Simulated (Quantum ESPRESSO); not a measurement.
# AlP (F-43m) in Quantum ESPRESSO: single point with PBE

Aim: the single point of AlP with PBE.

Everything below comes from runs of Quantum ESPRESSO 7.5. Logs are shortened: lines on timing, memory, paths and dates and some standing lists are left out, and cuts for length are marked.

**What was measured.**

A printed reference work, data compilation reports, for a bulk crystal of AlP at 4.2 K: band gap 2.505 eV (indirect).

The results are compared with them further down.

**1. The structure**

It takes space group F-43m (No. 216, cubic). Conventional cell: a = 5.451 Å, b = 5.451 Å, c = 5.451 Å, α = 90.00°, β = 90.00°, γ = 90.00°. Around P (site symmetry -43m) lie 4 Al at 2.36 Å. Al (site symmetry -43m) has 4 P at 2.36 Å as nearest neighbours.

**2. Single point, PBE**

File run.py:

```python
import numpy as np
from ase.calculators.espresso import Espresso, EspressoProfile
from ase.io import read

atoms = read('POSCAR')

input_data = {
    'control': {'calculation': 'scf', 'prefix': 'pwscf', 'outdir': './tmp', 'tprnfor': True, 'tstress': True, 'disk_io': 'nowf'},
    'system': {'ecutwfc': 55.0, 'ecutrho': 440.0, 'nbnd': 9, 'occupations': 'smearing', 'smearing': 'fd', 'degauss': 0.00367493},
    'electrons': {'conv_thr': 4e-10, 'electron_maxstep': 120, 'mixing_beta': 0.5},
}
pseudopotentials = {'Al': 'Al.pbe-n-kjpaw_psl.1.0.0.UPF', 'P': 'P.pbe-n-rrkjus_psl.1.0.0.UPF'}
profile = EspressoProfile(command='pw.x', pseudo_dir='pseudo')
atoms.calc = Espresso(profile=profile, input_data=input_data, pseudopotentials=pseudopotentials, kpts=(8, 8, 8), koffset=(0, 0, 0))

print(f'energy {atoms.get_potential_energy():.8f} eV')
print('forces (eV/A)')
print(np.round(atoms.get_forces(), 6))
print('stress (eV/A^3, Voigt)')
print(np.round(atoms.get_stress(), 8))
print(f'Fermi level {atoms.calc.get_fermi_level():.4f} eV')
```

File POSCAR:

```
AlP
1.0
    0.0000000000      2.7255000000      2.7255000000
    2.7255000000      0.0000000000      2.7255000000
    2.7255000000      2.7255000000      0.0000000000
P Al
1 1
Direct
    0.7500000000      0.7500000000      0.7500000000
    0.0000000000      0.0000000000      0.0000000000
```

Potentials or basis: SSSP 1.3 efficiency PBE.

Started as:

```sh
$ OMP_NUM_THREADS=1 python run.py
```

What it wrote:

```text
energy -729.80030368 eV
forces (eV/A)
[[0. 0. 0.]
 [0. 0. 0.]]
stress (eV/A^3, Voigt)
[-0.01723474 -0.01723474 -0.01723474 -0.         -0.         -0.        ]
Fermi level 5.8544 eV
```

espresso.pwi:

```text
&CONTROL
   calculation      = 'scf'
   tstress          = .true.
   tprnfor          = .true.
   outdir           = './tmp'
   prefix           = 'pwscf'
   disk_io          = 'nowf'
   pseudo_dir       = 'pseudo'
/
&SYSTEM
   nbnd             = 9
   ecutwfc          = 55.0
   ecutrho          = 440.0
   occupations      = 'smearing'
   degauss          = 0.00367493
   smearing         = 'fd'
   ntyp             = 2
   nat              = 2
   ibrav            = 0
/
&ELECTRONS
   electron_maxstep = 120
   conv_thr         = 4e-10
   mixing_beta      = 0.5
/
&IONS
/
&CELL
/
&FCP
/
&RISM
/
ATOMIC_SPECIES
P 30.973761998 P.pbe-n-rrkjus_psl.1.0.0.UPF
Al 26.9815385 Al.pbe-n-kjpaw_psl.1.0.0.UPF

K_POINTS automatic
8 8 8  0 0 0

CELL_PARAMETERS angstrom
0.00000000000000 2.72550000000000 2.72550000000000
2.72550000000000 0.00000000000000 2.72550000000000
2.72550000000000 2.72550000000000 0.00000000000000

ATOMIC_POSITIONS angstrom
P 4.0882500000 4.0882500000 4.0882500000  
Al 0.0000000000 0.0000000000 0.0000000000
```

espresso.pwo:

```text
This program is part of the open-source Quantum ESPRESSO suite
     for quantum simulation of materials; please cite
         "P. Giannozzi et al., J. Phys.:Condens. Matter 21 395502 (2009);
         "P. Giannozzi et al., J. Phys.:Condens. Matter 29 465901 (2017);
         "P. Giannozzi et al., J. Chem. Phys. 152 154105 (2020);
     in publications or presentations arising from this work. More details at

Warning: card &CELL ignored
Warning: card &FCP ignored
Warning: card &RISM ignored

     file Al.pbe-n-kjpaw_psl.1.0.0.UPF: wavefunction(s)  3S 3P renormalized
     Message from routine setup:
     using ibrav=0 with symmetry is DISCOURAGED, use correct ibrav instead

     Subspace diagonalization in iterative solution of the eigenvalue problem:
     a serial algorithm will be used

     G-vector sticks info
     --------------------
     sticks:   dense  smooth     PW     G-vecs:    dense   smooth      PW
     Sum        1615     805    253                42615    15065    2637

     Using Slab Decomposition

     bravais-lattice index     =            0
     lattice parameter (alat)  =       7.2838  a.u.
     unit-cell volume          =     273.2531 (a.u.)^3
     number of atoms/cell      =            2
     number of atomic types    =            2
     number of electrons       =         8.00
     number of Kohn-Sham states=            9
     kinetic-energy cutoff     =      55.0000  Ry
     charge density cutoff     =     440.0000  Ry
     scf convergence threshold =      4.0E-10
     mixing beta               =       0.5000
     number of iterations used =            8  plain     mixing
     Exchange-correlation= SLA  PW   PBX  PBC
                           (   1   4   3   4   0   0   0)

     celldm(1)=   7.283834  celldm(2)=   0.000000  celldm(3)=   0.000000
     celldm(4)=   0.000000  celldm(5)=   0.000000  celldm(6)=   0.000000

     crystal axes: (cart. coord. in units of alat)
               a(1) = (   0.000000   0.707107   0.707107 )
               a(2) = (   0.707107   0.000000   0.707107 )
               a(3) = (   0.707107   0.707107   0.000000 )

     reciprocal axes: (cart. coord. in units 2 pi/alat)
               b(1) = ( -0.707107  0.707107  0.707107 )
               b(2) = (  0.707107 -0.707107  0.707107 )
               b(3) = (  0.707107  0.707107 -0.707107 )

     PseudoPot. # 1 for P  read from file:
     P.pbe-n-rrkjus_psl.1.0.0.UPF
     Pseudo is Ultrasoft + core correction, Zval =  5.0
     Generated using "atomic" code by A. Dal Corso  v.5.1
     Using radial grid of 1147 points,  6 beta functions with:
                l(1) =   0
                l(2) =   0
                l(3) =   1
                l(4) =   1
                l(5) =   2
                l(6) =   2
     Q(r) pseudized with 0 coefficients

     PseudoPot. # 2 for Al read from file:
     Al.pbe-n-kjpaw_psl.1.0.0.UPF
     Pseudo is Projector augmented-wave + core cor, Zval =  3.0
     Generated using "atomic" code by A. Dal Corso  v.5.1
     Shape of augmentation charge: PSQ
     Using radial grid of 1135 points,  6 beta functions with:
                l(1) =   0
                l(2) =   0
                l(3) =   1
                l(4) =   1
                l(5) =   2
                l(6) =   2
     Q(r) pseudized with 0 coefficients

     atomic species   valence    mass     pseudopotential
     P                 5.00    30.97376     P ( 1.00)
     Al                3.00    26.98154     Al( 1.00)

     24 Sym. Ops. (no inversion) found

   Cartesian axes

     site n.     atom                  positions (alat units)
         1        P      tau(   1) = (   1.0606602   1.0606602   1.0606602  )
         2        Al     tau(   2) = (   0.0000000   0.0000000   0.0000000  )

     number of k points=    29  Fermi-Dirac smearing, width (Ry)=  0.0037
                       cart. coord. in units 2pi/alat
        k(    1) = (   0.0000000   0.0000000   0.0000000), wk =   0.0039062
        k(    2) = (   0.0883883   0.0883883  -0.0883883), wk =   0.0312500
        k(    3) = (   0.1767767   0.1767767  -0.1767767), wk =   0.0312500
        k(    4) = (   0.2651650   0.2651650  -0.2651650), wk =   0.0312500
        k(    5) = (  -0.3535534  -0.3535534   0.3535534), wk =   0.0156250
        k(    6) = (   0.1767767   0.0000000   0.0000000), wk =   0.0234375
[... 21 lines left out ...]
        k(   28) = (  -0.7071068   0.1767767   0.0000000), wk =   0.0468750
        k(   29) = (  -0.7071068   0.3535534   0.0000000), wk =   0.0234375

     Dense  grid:    42615 G-vectors     FFT dimensions: (  50,  50,  50)

     Smooth grid:    15065 G-vectors     FFT dimensions: (  36,  36,  36)

     Initial potential from superposition of free atoms

     starting charge       7.9975, renormalised to       8.0000
     Starting wfcs are    8 randomized atomic wfcs +    1 random wfcs
     Checking if some PAW data can be deallocated...

     Self-consistent Calculation

     iteration #  1     ecut=    55.00 Ry     beta= 0.50
     Davidson diagonalization with overlap
     ethr =  1.00E-02,  avg # of iterations =  6.3

     total energy              =     -53.62625130 Ry
     estimated scf accuracy    <       0.09197823 Ry

     iteration #  2     ecut=    55.00 Ry     beta= 0.50
     Davidson diagonalization with overlap
     ethr =  1.15E-03,  avg # of iterations =  1.5
[... 50 lines left out ...]
     total energy              =     -53.63933766 Ry
     estimated scf accuracy    <          7.2E-10 Ry

     iteration # 10     ecut=    55.00 Ry     beta= 0.50
     Davidson diagonalization with overlap
     ethr =  9.05E-12,  avg # of iterations =  1.9

     End of self-consistent calculation

          k = 0.0000 0.0000 0.0000 (  1893 PWs)   bands (ev):

    -6.4747   5.0597   5.0597   5.0597   8.4051   9.6279   9.6279   9.6279
    13.8783

          k = 0.0884 0.0884-0.0884 (  1880 PWs)   bands (ev):

    -6.3013   3.8352   4.9109   4.9109   8.8016   9.9123   9.9123  10.1736
    13.3949

          k = 0.1768 0.1768-0.1768 (  1889 PWs)   bands (ev):
[... 6 lines left out ...]
    -5.1558   0.2263   4.3792   4.3792   8.0302  10.0229  10.0229  13.2559
    14.7749

          k =-0.3536-0.3536 0.3536 (  1892 PWs)   bands (ev):

    -4.7826  -0.4907   4.2936   4.2936   7.8942   9.8787   9.8787  13.3546
    16.9509

          k = 0.1768 0.0000 0.0000 (  1884 PWs)   bands (ev):

    -6.2431   3.9503   4.5851   4.5851   9.0147   9.4960  10.4182  10.4182
    12.4918

          k = 0.2652 0.0884-0.0884 (  1894 PWs)   bands (ev):

    -5.8573   2.4395   4.2153   4.2864   8.7987   9.8691  10.8458  11.0100
    12.9339

          k = 0.3536 0.1768-0.1768 (  1887 PWs)   bands (ev):
[... 11 lines left out ...]
    -4.8461  -0.0357   3.3194   4.2534   8.6539   9.8682  10.3690  13.3211
    14.3206

          k =-0.0884-0.2652 0.2652 (  1888 PWs)   bands (ev):

    -5.4630   1.2917   3.4677   4.6113   9.0229  10.1946  10.3757  11.8697
    12.6711

          k = 0.0000-0.1768 0.1768 (  1895 PWs)   bands (ev):

    -6.0214   2.8709   4.0459   4.9151   9.3385   9.7922  10.0621  11.1144
    12.4876

          k = 0.3536 0.0000 0.0000 (  1876 PWs)   bands (ev):

    -5.5852   2.1679   3.7647   3.7647   7.9271   9.1519  12.1584  12.1584
    13.0890

          k = 0.4419 0.0884-0.0884 (  1894 PWs)   bands (ev):

    -5.0624   1.0796   3.1580   3.5007   7.8190   9.0533  12.1461  12.5716
    15.1853

          k =-0.1768-0.5303 0.5303 (  1881 PWs)   bands (ev):

    -4.5175   0.1447   2.3857   3.5042   7.8538  10.3784  11.9823  12.1919
    15.9255

          k =-0.0884-0.4419 0.4419 (  1876 PWs)   bands (ev):

    -4.4315   0.0404   1.9516   3.7707   8.1883  11.2327  11.7827  12.7461
    14.2505

          k = 0.0000-0.3536 0.3536 (  1883 PWs)   bands (ev):

    -4.9053   0.7063   2.2177   4.2149   8.8397  11.1731  11.2762  11.6957
    12.6869

          k = 0.5303 0.0000 0.0000 (  1872 PWs)   bands (ev):

    -4.6709   0.5377   3.1605   3.1605   7.0111   7.9257  14.2549  14.2549
    15.5816

          k =-0.0884-0.6187 0.6187 (  1875 PWs)   bands (ev):

    -4.2537   0.0062   2.4595   3.0950   7.1063   8.3485  14.3616  14.3993
    16.4232

          k = 0.0000-0.5303 0.5303 (  1878 PWs)   bands (ev):

    -4.1451   0.0222   1.6204   3.3188   7.4922  10.1835  13.5414  13.8227
    14.4649

          k =-0.7071 0.0000 0.0000 (  1868 PWs)   bands (ev):

    -4.1142  -0.2647   2.9465   2.9465   6.6300   7.5283  16.1721  16.1721
    17.1784

          k = 0.3536 0.1768 0.0000 (  1895 PWs)   bands (ev):

    -5.3994   1.5554   3.1548   4.1424   8.9223   9.9118  10.5132  11.8888
    13.4256

          k =-0.2652-0.4419 0.6187 (  1884 PWs)   bands (ev):

    -4.7973   0.4366   2.5881   3.7568   9.0211   9.8697  11.1141  12.1836
    14.5586

          k =-0.1768-0.3536 0.5303 (  1868 PWs)   bands (ev):
[... 6 lines left out ...]
    -4.5653   0.4449   2.5438   3.0597   8.0601   8.9774  11.9478  14.1985
    15.2797

          k =-0.0884-0.4419 0.6187 (  1872 PWs)   bands (ev):

    -4.2051   0.0949   1.8574   2.8910   8.4534  10.3213  11.5809  13.4602
    14.6526

          k = 0.0000-0.3536 0.5303 (  1883 PWs)   bands (ev):

    -4.3304   0.2307   1.7029   3.2181   8.9168  10.7028  11.3169  13.0322
    14.1804

          k =-0.7071 0.1768 0.0000 (  1872 PWs)   bands (ev):

    -4.0894  -0.0977   2.3959   2.5436   7.7128   8.6538  13.7362  14.1038
    16.3245

          k =-0.7071 0.3536 0.0000 (  1888 PWs)   bands (ev):

    -4.0640   0.1296   1.8693   2.2303   9.3855  11.0230  11.2076  11.4581
    16.3855

     the Fermi energy is     5.8544 ev

!    total energy              =     -53.63933766 Ry
     estimated scf accuracy    <          2.9E-10 Ry
     smearing contrib. (-TS)   =      -0.00000000 Ry
     internal energy E=F+TS    =     -53.63933766 Ry

     The total energy is F=E-TS. E is the sum of the following terms:
     one-electron contribution =       3.66646458 Ry
     hartree contribution      =       1.83984572 Ry
     xc contribution           =      -6.99407814 Ry
     ewald contribution        =     -17.46871052 Ry
     one-center paw contrib.   =     -34.68285929 Ry

     convergence has been achieved in  10 iterations

     Forces acting on atoms (cartesian axes, Ry/au):

     atom    1 type  1   force =     0.00000000    0.00000000    0.00000000
     atom    2 type  2   force =     0.00000000    0.00000000    0.00000000

     Total force =     0.000000     Total SCF correction =     0.000000

     Computing stress (Cartesian axis) and pressure

          total   stress  (Ry/bohr**3)                   (kbar)     P=       27.61
   0.00018771   0.00000000   0.00000000           27.61        0.00        0.00
   0.00000000   0.00018771   0.00000000            0.00       27.61        0.00
   0.00000000   0.00000000   0.00018771            0.00        0.00       27.61

=------------------------------------------------------------------------------=
   JOB DONE.
=------------------------------------------------------------------------------=
```

It took 21 s on 1 thread of AMD EPYC 9R14 (Zen 4), shared host; peak memory 0.21 GiB.

Results:

- Free energy: -729.8004 eV
- Pressure: 2.8 GPa
- Band gap on the k mesh: 1.57 eV, indirect (least direct gap 3.35 eV)

**3. The reference run**

An earlier run on the cell as given: functional PBE; potentials or basis SSSP 1.3 efficiency PBE; cutoff 748 eV; density cutoff 5987 eV; k mesh 8 × 8 × 8; occupations fermi-dirac, width 0.05 eV; no spin polarisation.

* Pressure: 2.8 GPa
* Band gap on the k mesh: 1.57 eV, indirect (least direct gap 3.35 eV)

**4. Comparison with measurements**

Step 2. A measured gap of AlP is 2.505 eV (indirect; 4.2 K; a printed reference work, data compilation); the calculated 1.57 eV misses it by -0.93 eV. The value is that of PBE on a finite k mesh, which can miss the band edges, without temperature or zero-point motion. Semilocal functionals fall short of measured gaps as a rule.
